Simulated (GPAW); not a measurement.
Set up this calculation in GPAW 26.7.0, as an ASE script.

| Property | Result |
| --- | --- |
| Task | equation of state |
| Functional | LDA |
| Potentials or basis | the program's PAW data sets (release 1.2.1) made for this functional |
| Cutoff | 600 eV |
| Basis | pw |
| k mesh | 5 × 5 × 2 |
| Occupations | fermi-dirac, width 0.05 eV |
| Spin | no spin polarisation |
| Maxiter | 150 |
| Eos scales | [0.94, 0.96, 0.98, 1.0, 1.02, 1.04, 1.06] |

Crystal: ZnS (Wurtzite-4H).

```xyz
8
Lattice="3.8227 0.0000 0.0000 -1.9114 3.3106 0.0000 0.0000 0.0000 12.5200" Properties=species:S:1:pos:R:3 pbc="T T T"
Zn    1.9114    1.1035    9.3900
Zn    0.0000    2.2070    3.1300
Zn    0.0000    0.0000    6.2600
Zn    0.0000    0.0000    0.0000
S     1.9114    1.1035   11.7375
S     0.0000    2.2070    5.4775
S     0.0000    0.0000    8.6075
S     0.0000    0.0000    2.3475
```

One way to write it, as run:

run.py

```python
from ase import Atoms
from ase.eos import EquationOfState
from ase.io import Trajectory
from ase.units import GPa
from gpaw import GPAW, PW

atoms = Atoms(['Zn', 'Zn', 'Zn', 'Zn', 'S', 'S', 'S', 'S'],
              cell=[[3.8227, 0.0, 0.0],
                    [-1.91135, 3.310555311, 0.0],
                    [0.0, 0.0, 12.52]],
              scaled_positions=[[0.6666666667, 0.3333333333, 0.75],
                                [0.3333333333, 0.6666666667, 0.25],
                                [0.0, 0.0, 0.5],
                                [0.0, 0.0, 0.0],
                                [0.6666666667, 0.3333333333, 0.9375],
                                [0.3333333333, 0.6666666667, 0.4375],
                                [0.0, 0.0, 0.6875],
                                [0.0, 0.0, 0.1875]],
              pbc=True)

traj = Trajectory('eos.traj', 'w')
volumes, energies = [], []
for x in [0.94, 0.96, 0.98, 1.0, 1.02, 1.04, 1.06]:
    a = atoms.copy()
    a.set_cell(atoms.cell * x**(1 / 3), scale_atoms=True)
    calc = GPAW(mode=PW(600),
                xc='LDA',
                kpts={'size': (5, 5, 2), 'gamma': True},
                occupations={'name': 'fermi-dirac', 'width': 0.05},
                nbands=57,
                convergence={'density': 1e-05, 'energy': 1e-05},
                maxiter=150,
                txt=f'eos-{x:.2f}.txt')
    a.calc = calc
    energies.append(a.get_potential_energy(force_consistent=True))
    volumes.append(a.get_volume())
    p = -a.get_stress()[:3].mean() / GPa
    calc.write(f'eos-{x:.2f}.gpw')
    traj.write(a)
    print(f'{x:.2f} {volumes[-1]:10.4f} A^3 {energies[-1]:14.6f} eV {p:9.3f} GPa', flush=True)

v0, e0, B = EquationOfState(volumes, energies, eos='birchmurnaghan').fit()
print(f'V0 = {v0:.4f} A^3, E0 = {e0:.6f} eV, B0 = {B / GPa:.2f} GPa')
```

Potentials or basis: the program's PAW data sets (release 1.2.1) made for this functional, pw.

The run is started by

```console
$ OMP_NUM_THREADS=1 python run.py
```

It gave:

```yaml
Equilibrium_volume: "18.51 Å³/atom (rough: see the caveat)"
Bulk_modulus_at_fixed_shape_and_positions: 87 GPa (rough)
```

Caveat: the k mesh is coarse (spacing up to 0.38 Å⁻¹), so the values aren't converged; the minimum lies near or beyond the end of the volumes run; the cell was scaled at fixed shape and fractional positions, which overstates the stiffness of a crystal with free parameters, most of all of layers and chains.

Run time: 8.3 min on 1 thread of Arm Neoverse V2 (shared host), peak memory 0.54 GiB.
